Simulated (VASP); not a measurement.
# Cr (P6_3/mmc) in VASP: further runs

Runs on Cr. Level: PBEsol. Tasks: single point.

Everything below comes from runs of VASP 6.6.1. Logs are shortened: lines on timing, memory, paths and dates and some standing lists are left out, and cuts for length are marked.

### 1 The structure

The structure is hexagonal, space group P6_3/mmc (No. 194). The conventional cell has a = 2.714 Å, b = 2.714 Å, c = 4.410 Å, α = 90.00°, β = 90.00°, γ = 120.00°. Around Cr (site symmetry -6m2) lie 12 Cr at 2.71 Å.

This isn't the form of Cr at room conditions, which is bcc.

### 2 Single point, PBEsol, collinear spin, ferromagnetic start

Contents of INCAR:

```
SYSTEM = Cr
ADDGRID = .TRUE.
ALGO = Normal
EDIFF = 1E-6
ENCUT = 400
GGA = PS
ISIF = 2
ISMEAR = 1
ISPIN = 2
LASPH = .TRUE.
LCHARG = .FALSE.
LMAXMIX = 4
LORBIT = 11
LREAL = .FALSE.
LWAVE = .FALSE.
MAGMOM = 3 3
NELM = 100
PREC = Accurate
SIGMA = 0.1
```

Contents of KPOINTS:

```
k-points
0
G
  15 15 8
  0 0 0
```

Contents of POSCAR:

```
Cr
1.0
    2.7140000000      0.0000000000      0.0000000000
   -1.3570000000      2.3503929459      0.0000000000
    0.0000000000      0.0000000000      4.4100000000
Cr
2
Direct
    0.6666666667      0.3333333333      0.7500000000
    0.3333333333      0.6666666667      0.2500000000
```

Potentials or basis: VASP PAW PBE potentials, release 64 (Cr_pv).

Started as:

```sh
$ cat potpaw_PBE.64/Cr_pv/POTCAR > POTCAR
$ mpirun -np 1 vasp_std > vasp.out
```

OUTCAR:

```text
SYSTEM = Cr
   EDIFF = 1E-6
   ENCUT = 400
   GGA = PS
   ISIF = 2
   ISMEAR = 1
   ISPIN = 2
   LASPH = .TRUE.
   LORBIT = 11
   LREAL = .FALSE.
   NELM = 100
   PREC = Accurate

 Found    135 irreducible k-points:

 Following reciprocal coordinates:
            Coordinates               Weight
  0.000000  0.000000  0.000000      1.000000
  0.066667 -0.000000  0.000000      6.000000
  0.133333  0.000000  0.000000      6.000000
  0.200000 -0.000000  0.000000      6.000000
  0.266667  0.000000  0.000000      6.000000
  0.333333  0.000000  0.000000      6.000000
   k-points           NKPTS =    135   k-points in BZ     NKDIM =    135   number of bands    NBANDS=     19
   number of dos      NEDOS =    301   number of ions     NIONS =      2
   total plane-waves  NPLWV =   9720
   dimension x,y,z NGX =    18 NGY =   18 NGZ =   30
   dimension x,y,z NGXF=    36 NGYF=   36 NGZF=   60
   ions per type =               2
   NGX,Y,Z   is equivalent  to a cutoff of  11.03, 11.03, 11.31 a.u.
   NGXF,Y,Z  is equivalent  to a cutoff of  22.05, 22.05, 22.62 a.u.
 SYSTEM =  Cr
   PREC   = accura    normal or accurate (medium, high low for compatibility)
   ISTART =      0    job   : 0-new  1-cont  2-samecut
   ICHARG =      2    charge: 1-file 2-atom 10-const
   ISPIN  =      2    spin polarized calculation?
   LNONCOLLINEAR =      F non collinear calculations
   LSORBIT =      F    spin-orbit coupling
   LASPH  =      T    aspherical Exc in radial PAW
   ENCUT  =  400.0 eV  29.40 Ry    5.42 a.u.   4.43  4.43  7.19*2*pi/ulx,y,z
   NELM   =    100;   NELMIN=  2; NELMDL= -5     # of ELM steps
   EDIFF  = 0.1E-05   stopping-criterion for ELM
   LREAL  =      F    real-space projection
   EDIFFG = 0.1E-04   stopping-criterion for IOM
   NSW    =      0    number of steps for IOM
   IBRION =     -1    ionic relax: 0-MD 1-quasi-New 2-CG
   NFREE  =      0    steps in history (QN), initial steepest desc. (CG)
   ISIF   =      2    stress and relaxation
   ISYM   =      2    0-nonsym 1-usesym 2-fastsym
   POTIM  = 0.5000    time-step for ionic-motion
   TEBEG  =    0.0;   TEEND  =   0.0 temperature during run
   PSTRESS=    0.0 pullay stress
   NELECT =      24.0000    total number of electrons
   NUPDOWN=      -1.0000    fix difference up-down
   EMIN   =  10.00;   EMAX   =-10.00  energy-range for DOS
   EFERMI =   0.00;   METHOD = LEGACY
   ISMEAR =     1;   SIGMA  =   0.10  broadening in eV -4-tet -1-fermi 0-gaus
   EFERMI_NEDOS =   21; number of points for ismear=-14 and -15
   IALGO  =     38    algorithm
   IMIX   =      4    mixing-type and parameters
     AMIX     =   0.40;   BMIX     =  1.00
     AMIX_MAG =   1.60;   BMIX_MAG =  1.00
  volume/ion in A,a.u.               =      14.07        94.92
  Fermi-wavevector in a.u.,A,eV,Ry     =   1.552681  2.934142 32.801180  2.410819
  Thomas-Fermi vector in A             =   2.657021
   LORBIT       =     11    0 simple, 1 ext, 2 COOP (PROOUT), +10 PAW based schemes
   GGA     = PS    functional components
   LHFCALC =     F    Hartree Fock is set to
   AEXX    =    0.0000 exact exchange contribution
   IVDW    =     0    specifies the selected vdW correction
   LEPSILON=     F    determine dielectric tensor
   LRPA    =     F    only Hartree local field effects (RPA)
 spin polarized calculation
 Methfessel and Paxton  Order N= 1 SIGMA  =   0.10
  energy-cutoff  :      400.00
  volume of cell :       28.13
 maximum number of plane-waves:       537
 NGX is ok and might be reduce to    18
   NGX =  9   NGY =  9   NGZ = 15

 number of electron      24.0000000 magnetization       1.8171692

 Free energy of the ion-electron system (eV)
  ---------------------------------------------------
  ext. energy  EPLUGINS =         0.00000000
  ---------------------------------------------------
  free energy    TOTEN  =       -18.90038268 eV

  energy without entropy =      -18.90086456  energy(sigma->0) =      -18.90054331

 E-fermi :   8.1375     XC(G=0): -12.6928

 val. band max:        8.1344232575   @ k =   0.2667   0.2667   0.0000
 cond. band min:       8.1416735477   @ k =   0.4000   0.0667   0.2500
 fundamental gap:      0.0072502902
 Fermi energy:         8.1374870760

 spin component 1

 k-point     1 :       0.0000    0.0000    0.0000
  band No.  band energies     occupation
      1     -35.1758      1.00000
      2     -34.8336      1.00000
      3     -34.8336      1.00000
      4     -34.7664      1.00000
      5     -34.7664      1.00000
      6     -34.6857      1.00000
      7       0.9705      1.00000
      8       4.5544      1.00000
      9       7.4589      1.00000
     10       7.4589      1.00000
     11       7.5110      1.00000
     12       7.8269      1.00005
     13       7.8269      1.00005
     14       8.2779     -0.03161
     15       8.2779     -0.03161
     16       8.5281     -0.00000
     17       9.5175     -0.00000
     18       9.5175     -0.00000
     19      14.9595      0.00000

 k-point     2 :       0.0667   -0.0000    0.0000
  band No.  band energies     occupation
      1     -35.1686      1.00000
      2     -34.8488      1.00000
      3     -34.8385      1.00000
      4     -34.7827      1.00000
      5     -34.7689      1.00000
      6     -34.6883      1.00000
      7       1.1089      1.00000
      8       4.6551      1.00000
      9       7.2629      1.00000
     10       7.5405      1.00000
     11       7.6741      1.00000
     12       7.7808      1.00000
     13       7.8997      1.00196
     14       7.9750      1.02192
     15       8.2221     -0.00083
     16       8.2656     -0.03500
     17       9.5428     -0.00000
     18      10.1508      0.00000
     19      14.9600      0.00000

 k-point     3 :       0.1333    0.0000    0.0000
  band No.  band energies     occupation
      1     -35.1481      1.00000
      2     -34.8924      1.00000
      3     -34.8521      1.00000
      4     -34.8280      1.00000
      5     -34.7760      1.00000
      6     -34.6963      1.00000
      7       1.5136      1.00000
      8       4.9284      1.00000
      9       6.9930      1.00000
     10       7.2547      1.00000
     11       7.6226      1.00000
     12       7.7772      1.00000
     13       7.9183      1.00409
     14       8.0768      0.92296
     15       8.1100      0.72351
     16       8.1454      0.43335
     17       9.6019     -0.00000
     18      11.2014      0.00000
     19      14.9613      0.00000

 k-point     4 :       0.2000   -0.0000    0.0000
  band No.  band energies     occupation
      1     -35.1163      1.00000
      2     -34.9582      1.00000
      3     -34.8930      1.00000
      4     -34.8721      1.00000
      5     -34.7870      1.00000
      6     -34.7097      1.00000
      7       2.1505      1.00000
      8       5.2682      1.00000
      9       6.6130      1.00000
     10       6.7254      1.00000
     11       7.4632      1.00000
     12       7.8866      1.00111
     13       7.9827      1.02549
     14       8.1440      0.44501
     15       8.2214      0.00070
     16       8.4325     -0.00012
     17       9.6664     -0.00000
     18      12.3743      0.00000
     19      14.9640      0.00000

 k-point     5 :       0.2667    0.0000    0.0000
  band No.  band energies     occupation
      1     -35.0761      1.00000
      2     -35.0338      1.00000
      3     -34.9667      1.00000
      4     -34.8939      1.00000
      5     -34.8000      1.00000
      6     -34.7286      1.00000
      7       2.9512      1.00000
      8       5.4541      1.00000
      9       6.0882      1.00000
     10       6.5872      1.00000
     11       7.4038      1.00000
     12       7.6910      1.00000
     13       7.8020      1.00001
     14       8.5969     -0.00000
     15       8.6376     -0.00000
     16       8.8263     -0.00000
     17       9.7197     -0.00000
     18      13.6265      0.00000
     19      14.9732      0.00000

 k-point     6 :       0.3333    0.0000    0.0000
  band No.  band energies     occupation
      1     -35.1068      1.00000
      2     -35.0357      1.00000
      3     -35.0322      1.00000
      4     -34.9147      1.00000
      5     -34.8128      1.00000
      6     -34.7526      1.00000
      7       3.7881      1.00000
      8       5.3695      1.00000
      9       5.6904      1.00000
     10       6.6071      1.00000
     11       7.5199      1.00000
     12       7.5464      1.00000
     13       7.6339      1.00000
     14       9.0642     -0.00000
     15       9.2046     -0.00000
     16       9.2352     -0.00000
     17       9.7562     -0.00000
     18      14.9271      0.00000
     19      14.9904      0.00000

 [... further k-points ...]

 spin component 2

 k-point     1 :       0.0000    0.0000    0.0000
  band No.  band energies     occupation
      1     -34.4038      1.00000
      2     -33.9709      1.00000
      3     -33.9709      1.00000
      4     -33.9034      1.00000
      5     -33.9026      1.00000
      6     -33.9026      1.00000
      7       1.3118      1.00000
      8       5.0532      1.00000
      9       8.1500      0.39466
     10       8.2277     -0.01174
     11       8.2277     -0.01175
     12       8.6132     -0.00000
     13       8.6132     -0.00000
     14       8.8281     -0.00000
     15       9.0984     -0.00000
     16       9.0984     -0.00000
     17      10.3678      0.00000
     18      10.3678      0.00000
     19      15.9459      0.00000

 k-point     2 :       0.0667   -0.0000    0.0000
  band No.  band energies     occupation
      1     -34.3965      1.00000
      2     -33.9865      1.00000
      3     -33.9759      1.00000
      4     -33.9192      1.00000
      5     -33.9061      1.00000
      6     -33.9051      1.00000
      7       1.4503      1.00000
      8       5.1551      1.00000
      9       7.9777      1.02317
     10       8.3112     -0.01697
     11       8.3639     -0.00311
     12       8.4435     -0.00007
     13       8.5621     -0.00000
     14       8.6877     -0.00000
     15       9.0396     -0.00000
     16       9.0404     -0.00000
     17      10.3947      0.00000
     18      10.8745      0.00000
     19      15.9457      0.00000

 k-point     3 :       0.1333    0.0000    0.0000
  band No.  band energies     occupation
      1     -34.3754      1.00000
      2     -34.0311      1.00000
      3     -33.9898      1.00000
      4     -33.9656      1.00000
      5     -33.9142      1.00000
      6     -33.9123      1.00000
      7       1.8557      1.00000
      8       5.4335      1.00000
      9       7.7070      1.00000
     10       7.7929      1.00001
     11       8.3806     -0.00157
     12       8.5536     -0.00000
     13       8.6087     -0.00000
     14       8.8873     -0.00000
     15       8.9029     -0.00000
     16       8.9156     -0.00000
     17      10.4573      0.00000
     18      11.8494      0.00000
     19      15.9501      0.00000

 k-point     4 :       0.2000   -0.0000    0.0000
  band No.  band energies     occupation
      1     -34.3429      1.00000
      2     -34.0985      1.00000
      3     -34.0321      1.00000
      4     -34.0103      1.00000
      5     -33.9278      1.00000
      6     -33.9235      1.00000
      7       2.4956      1.00000
      8       5.7891      1.00000
      9       7.1883      1.00000
     10       7.4175      1.00000
     11       8.2099      0.03202
     12       8.6883     -0.00000
     13       8.7412     -0.00000
     14       8.9032     -0.00000
     15       8.9302     -0.00000
     16       9.2334     -0.00000
     17      10.5254      0.00000
     18      12.9806      0.00000
     19      15.9718      0.00000

 k-point     5 :       0.2667    0.0000    0.0000
  band No.  band energies     occupation
      1     -34.3018      1.00000
      2     -34.1760      1.00000
      3     -34.1075      1.00000
      4     -34.0325      1.00000
      5     -33.9471      1.00000
      6     -33.9367      1.00000
      7       3.3063      1.00000
      8       6.0187      1.00000
      9       6.6873      1.00000
     10       7.2277      1.00000
     11       8.1233      0.61850
     12       8.4845     -0.00001
     13       8.5473     -0.00000
     14       9.3211     -0.00000
     15       9.3967     -0.00000
     16       9.6373     -0.00000
     17      10.5814      0.00000
     18      14.2010      0.00000
     19      16.0119      0.00000

 k-point     6 :       0.3333    0.0000    0.0000
  band No.  band energies     occupation
      1     -34.2569      1.00000
      2     -34.2509      1.00000
      3     -34.1781      1.00000
      4     -34.0537      1.00000
      5     -33.9716      1.00000
      6     -33.9497      1.00000
      7       4.1730      1.00000
      8       5.9770      1.00000
      9       6.3059      1.00000
     10       7.1864      1.00000
     11       8.2296     -0.01481
     12       8.3063     -0.01907
     13       8.3671     -0.00275
     14       9.8808     -0.00000
     15       9.8890     -0.00000
     16      10.0576     -0.00000
     17      10.6196      0.00000
     18      15.4722      0.00000
     19      15.9056      0.00000

 [... further k-points ...]

------------------------ aborting loop because EDIFF is reached ----------------------------------------

  FORCE on cell =-STRESS in cart. coord.  units (eV):
  Direction    XX          YY          ZZ          XY          YZ          ZX
  --------------------------------------------------------------------------------------
  -------------------------------------------------------------------------------------
  Total       -6.0530117     -6.0530117     -5.3047397     -0.0000000     -0.0000000      0.0000000
  in kB     -344.7411969   -344.7411970   -302.1243658     -0.0000000     -0.0000000      0.0000000
  external PRESSURE =    -330.5355866 kB  Pullay stress =       0.0000000 kB

 VOLUME and BASIS-vectors are now :
 -----------------------------------------------------------------------------
  energy-cutoff  :      400.00
  volume of cell :       28.13
      direct lattice vectors                 reciprocal lattice vectors
     2.714000000  0.000000000  0.000000000     0.368459838  0.212730387  0.000000000
    -1.357000000  2.350392946  0.000000000     0.000000000  0.425460773  0.000000000
     0.000000000  0.000000000  4.410000000     0.000000000  0.000000000  0.226757370

 POSITION                                       TOTAL-FORCE (eV/Angst)
 -----------------------------------------------------------------------------------
      1.35700      0.78346      3.30750        -0.000000      0.000000      0.000000
     -0.00000      1.56693      1.10250         0.000000     -0.000000      0.000000
 -----------------------------------------------------------------------------------
    total drift:                               -0.000000      0.000000     -0.000000

  FREE ENERGIE OF THE ION-ELECTRON SYSTEM (eV)
  ---------------------------------------------------
  free  energy   TOTEN  =       -18.9003826832 eV

  energy  without entropy=      -18.9008645621  energy(sigma->0) =      -18.90054331

 total charge

# of ion       s       p       d       tot
------------------------------------------
    1        0.376   6.283   4.054  10.712
    2        0.376   6.283   4.054  10.712
--------------------------------------------------
tot          0.751  12.566   8.107  21.424

 magnetization (x)

# of ion       s       p       d       tot
------------------------------------------
    1        0.001   0.024   0.815   0.840
    2        0.001   0.024   0.815   0.840
--------------------------------------------------
tot          0.002   0.048   1.630   1.680
```

Run time: 66 s. Hardware: 1 thread of Intel Xeon Platinum 8488C (Sapphire Rapids), shared host; peak memory 0.22 GiB.

These settings aren't checked as converged: the numbers below hold their error.

What came out:

- Free energy: -18.9004 eV
- Pressure: -33.1 GPa
- Band gap on the k mesh: none (metal or under the smearing width)
- Net moment: 1.82 μB per cell
- Site moments: Cr +0.84 μB
- Valence electrons inside the program's atomic spheres: Cr 10.71

Caveat: the pressure on the cell as given is tens of GPa; the PAW data sets were made with another functional, which shifts forces and pressure a little.

### 3 Single point, PBEsol, collinear spin, ferromagnetic start

Changes to INCAR since step 2:

```diff
@@ -1,3 +1,3 @@
 SYSTEM = Cr
-ADDGRID = .TRUE.
+ADDGRID = .FALSE.
 ALGO = Normal
@@ -9,3 +9,3 @@
 ISPIN = 2
-LASPH = .TRUE.
+LASPH = .FALSE.
 LCHARG = .FALSE.
```

KPOINTS is that of step 2.

POSCAR is that of step 2.

Potentials or basis: VASP PAW PBE potentials, release 64 (Cr_pv).

Started as:

```sh
$ cat potpaw_PBE.64/Cr_pv/POTCAR > POTCAR
$ mpirun -np 1 vasp_std > vasp.out
```

It took 67 s on 1 thread of Intel Xeon Platinum 8488C (Sapphire Rapids), shared host; peak memory 0.18 GiB.

These settings aren't checked as converged: the numbers below hold their error.

What came out:

```
Free energy                                           : -18.8995 eV
Pressure                                              : -33.1 GPa
Band gap on the k mesh                                : none (metal or under the smearing width)
Net moment                                            : 1.81 μB per cell
Site moments                                          : Cr +0.83 μB
Valence electrons inside the program's atomic spheres : Cr 10.71
```

Caveat: the pressure on the cell as given is tens of GPa; the PAW data sets were made with another functional, which shifts forces and pressure a little.

### 4 For comparison

An earlier run on the cell as given: functional PBE; potentials or basis VASP PAW PBE potentials, release 64 (Cr_pv); cutoff 520 eV; k mesh 11 × 11 × 6; occupations fermi-dirac, width 0.05 eV; collinear spin, ferromagnetic start; starting moments [3.0, 3.0] μB.

- Pressure: -25.5 GPa
- Band gap on the k mesh: none (metal or under the smearing width)
- Net moment: 1.77 μB per cell
- Site moments: Cr +0.82 μB
- Valence electrons inside the program's atomic spheres: Cr 10.72
